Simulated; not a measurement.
YCuO2: what symmetry allows forces and stress to be

```
Y Cu O
1.0
     1.71793    0.99185    5.86078
    -1.71793    0.99185    5.86078
     0.00000   -1.98369    5.86078
Y Cu O
1 1 2
Direct
  0.50020 0.50020 0.50020
  0.99706 0.99706 0.99706
  0.10775 0.10775 0.10775
  0.89499 0.89499 0.89499
```

The calculation used DFT PBE, scalar-relativistic, plane waves, PAW.

Settings: cutoff 420 eV, Γ-centred mesh 6×6×6 on the computed 4-atom cell, Gaussian smearing of 0.02 eV; no spin polarisation.

This distorted cell has space group R3m, with 6 operations.

Question: Without a calculation: in which directions can each atom feel a force?

Answer: A force must be left unchanged by every operation that keeps its atom in place, so it lies in the space that those operations leave fixed. Atoms that the group maps onto each other feel forces of one size.
```tsv
atom	site symmetry	operations at the site	equivalent to atom	allowed force (Cartesian)
Y1	3m	6	1	along (0.00, 0.00, 1.00)
Cu2	3m	6	2	along (0.00, 0.00, 1.00)
O3	3m	6	3	along (0.00, 0.00, 1.00)
O4	3m	6	4	along (0.00, 0.00, 1.00)
```

That leaves 4 independent force components of 12, tied by 1 condition that the forces sum to zero, so 3 remain. A relaxation in this cell that keeps the symmetry moves the atoms in these directions alone.

Question: And the stress tensor?

Answer: It must be invariant under the point group, which leaves 2 independent components: yz, xz, xy vanish; xx = yy.

Question: Do the computed values obey this?

Answer: Yes. Forces (eV/Å):
```
Y1   0.000  0.000 -0.010
Cu2  0.000  0.000  1.558
O3   0.000  0.000 -1.352
O4   0.000  0.000 -0.196
```

Stress (GPa, compression positive, xx yy zz yz xz xy): 7.91 7.91 -1.94 0.00 0.00 0.00. The program imposes the same operations on density, forces and stress, so this confirms the analysis and is no independent test of the calculation.

Cost: 1 run of about 0.035 core-minutes, on Intel Xeon 6975P-C (Granite Rapids) (shared hosts).